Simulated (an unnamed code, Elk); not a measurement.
How settings move the results for ScS

```yaml
crystal:
  lattice:
    - [0.00000, 2.60879, 2.60879]
    - [2.60879, 0.00000, 2.60879]
    - [2.60879, 2.60879, 0.00000]
  atoms:
    - { symbol: Sc, position: [0.50000, 0.50000, 0.50000] }
    - { symbol: S, position: [0.00000, 0.00000, 0.00000] }
```

Atoms are numbered in the order listed.

The conventional cell has a = 5.218 Å, b = 5.218 Å, c = 5.218 Å, α = 90.00°, β = 90.00°, γ = 90.00°. Sc (atom 1) has 6 S at 2.61 Å as nearest neighbours. S (atom 2) is surrounded by 6 Sc at 2.61 Å.

The cell is the one relaxed in the Materials Project (mp-1476), not relaxed further here; entries there can be hypothetical.

Spin polarisation is left out, and whether a magnetic state lies lower isn't shown here.

Sphere radii of the base run: Sc 2.37, S 2.17 bohr.

All numbers below come from DFT, PBE, all-electron APW+lo, Dirac cores, scalar-relativistic bands (Elk 11.2.3 with local patches).

Numerical set-up: a Γ-centred 10×10×10 k mesh, Fermi–Dirac smearing of 0.0272 eV, R·Kmax = 8 on the mean sphere radius, lmax = 10, no spin polarisation; Elk's stock basis has no local orbital for empty d or f shells, so empty levels can lie too high; the unnamed code's LAPW agrees with Elk's plain run of this crystal in finding no gap (where the two part, Elk's levels and gaps are left out). One setting is then changed at a time.

```
         k mesh  free energy less the base's (meV/atom)  Sc1 1s below the Fermi level (eV)  charge in the sphere of Sc1 (e)  loops  basis size at Γ
10×10×10 (base)                                     0.0                            4392.03                           19.149     17              192
          2×2×2                                       ?                            4391.89                           19.103     17              192
       14×14×14                                       ?                            4392.00                           19.148     17              192
```

(1) Give the missing entry: row "14×14×14", column "free energy less the base's (meV/atom)".

(2) Give the missing entry: row "2×2×2", column "free energy less the base's (meV/atom)".

## Answers

(1) 0.6.

(2) 25.6.

Wall-clock with 2 atoms in the input: unnamed code, 10 s, on one thread (processor not recorded). The unnamed code was a development build.
